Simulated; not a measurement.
# Two inputs for MgH12SO9

This input was run with an electronic-structure code:

```yaml
crystal:
  lattice:
    - [4.4211622802, 2.5525592326, 3.0546365275]
    - [-4.4211622802, 2.5525592326, 3.0546365275]
    - [0.0, -5.1051184652, 3.0546365275]
  atoms:
    - { symbol: Mg, position: [0.990903, 0.990903, 0.990903] }
    - { symbol: H, position: [0.184361, 0.367285, 0.797127] }
    - { symbol: H, position: [0.797127, 0.184361, 0.367285] }
    - { symbol: H, position: [0.367285, 0.797127, 0.184361] }
    - { symbol: H, position: [0.265806, 0.400786, 0.062399] }
    - { symbol: H, position: [0.062399, 0.265806, 0.400786] }
    - { symbol: H, position: [0.400786, 0.062399, 0.265806] }
    - { symbol: H, position: [0.73324, 0.619917, 0.132701] }
    - { symbol: H, position: [0.132701, 0.73324, 0.619917] }
    - { symbol: H, position: [0.619917, 0.132701, 0.73324] }
    - { symbol: H, position: [0.945147, 0.532676, 0.016704] }
    - { symbol: H, position: [0.016704, 0.945147, 0.532676] }
    - { symbol: H, position: [0.532676, 0.016704, 0.945147] }
    - { symbol: S, position: [0.495349, 0.495349, 0.495349] }
    - { symbol: O, position: [0.135758, 0.328769, 0.946269] }
    - { symbol: O, position: [0.946269, 0.135758, 0.328769] }
    - { symbol: O, position: [0.328769, 0.946269, 0.135758] }
    - { symbol: O, position: [0.874895, 0.670157, 0.068191] }
    - { symbol: O, position: [0.068191, 0.874895, 0.670157] }
    - { symbol: O, position: [0.670157, 0.068191, 0.874895] }
    - { symbol: O, position: [0.473436, 0.553429, 0.245115] }
    - { symbol: O, position: [0.245115, 0.473436, 0.553429] }
    - { symbol: O, position: [0.553429, 0.245115, 0.473436] }
kpoints:
  mp_grid: { grid: [4, 4, 4] }
scf:
  occupations: { method: fermi_dirac, width: 0.02 }
  eigensolver: { kind: davidson }
hamiltonian:
  xc: pbe
  pseudopotentials: { kind: paw }
output:
  forces: true
  stress: true
  populations: true
  efg:
    quadrupole_moments_barn: { Mg: 0.1994, H: 0.00285783, S: -0.0694, O: -0.02558 }
    contact_densities: true
basis:
  precision: f64
```

It converged. Of its output the block on the nuclei alone is shown, without the SCF iterations, energies, forces and stress (one atom of each set):

```
--- PAW observables at the nuclei: V_zz in 10²¹ V/m², potentials from the cell's mean, atoms counted from 1 ---
  atom   1  Mg V_zz =    -0.067303   η = 0.0000   by run symmetry: allowed   C_q = -0.3245 MHz
            electrostatic potential = -1096.938626 V   contact ρ = 7795.369391 e/Å³
  atom   2  H  V_zz =    +2.816068   η = 0.1269   by run symmetry: allowed   C_q = +0.1946 MHz
            electrostatic potential = -33.723295 V   contact ρ = 2.756923 e/Å³
  atom   5  H  V_zz =    +2.630280   η = 0.1413   by run symmetry: allowed   C_q = +0.1818 MHz
            electrostatic potential = -33.717614 V   contact ρ = 2.732709 e/Å³
  atom   8  H  V_zz =    +3.135582   η = 0.1432   by run symmetry: allowed   C_q = +0.2167 MHz
            electrostatic potential = -33.982443 V   contact ρ = 2.801789 e/Å³
  atom  11  H  V_zz =    +3.186237   η = 0.1459   by run symmetry: allowed   C_q = +0.2202 MHz
            electrostatic potential = -33.982049 V   contact ρ = 2.825464 e/Å³
  atom  14  S  V_zz =   -20.922511   η = 0.0000   by run symmetry: allowed   C_q = +35.1097 MHz
            electrostatic potential = -1623.185499 V   contact ρ = 19772.004633 e/Å³
  atom  15  O  V_zz =   -11.482255   η = 0.7802   by run symmetry: allowed   C_q = +7.1020 MHz
            electrostatic potential = -615.474932 V   contact ρ = 2154.402652 e/Å³
  atom  18  O  V_zz =   -14.341451   η = 0.6770   by run symmetry: allowed   C_q = +8.8705 MHz
            electrostatic potential = -615.749817 V   contact ρ = 2153.560740 e/Å³
  atom  21  O  V_zz =   +12.190508   η = 0.0618   by run symmetry: allowed   C_q = -7.5401 MHz
            electrostatic potential = -616.292737 V   contact ρ = 2158.450848 e/Å³
```

(1) Can these gradients be trusted, and how do they compare with a run on standard settings?

Results:

(1) They agree with the standard run. Against the standard input the change is `scf.eigensolver.kind`: not typed → davidson; `basis.precision`: not typed → f64. A site carries the number of its first atom; V_zz in 10²¹ V/m².

```
site  V_zz standard  η standard  V_zz here  η here
  Mg         -0.067        0.00     -0.067    0.00
  H2           2.82        0.13       2.82    0.13
  H5           2.63        0.14       2.63    0.14
  H8           3.14        0.14       3.14    0.14
 H11           3.19        0.15       3.19    0.15
   S          -20.9        0.00      -20.9    0.00
 O15         -11.48        0.78     -11.48    0.78
 O18         -14.34        0.68     -14.34    0.68
 O21          12.19        0.06      12.19    0.06
```

All printed values agree. SCF iterations: 8 and 8.

On the reference run: The lattice is static: at room temperature water may turn and average the couplings of its hydrogen.

Time and hardware: of two timed runs behind this (inputs of 23 atoms), the shorter took 25 s of wall time and the longer 33 s, on one thread of Arm Neoverse V2. Launch command: `dft run input.yaml --threads 1 --pin off --max-ram 2560MiB --backend cpu --events-out ev --progress --plain --runs-dir out`. The hosts were shared with other jobs. The program was a development build.
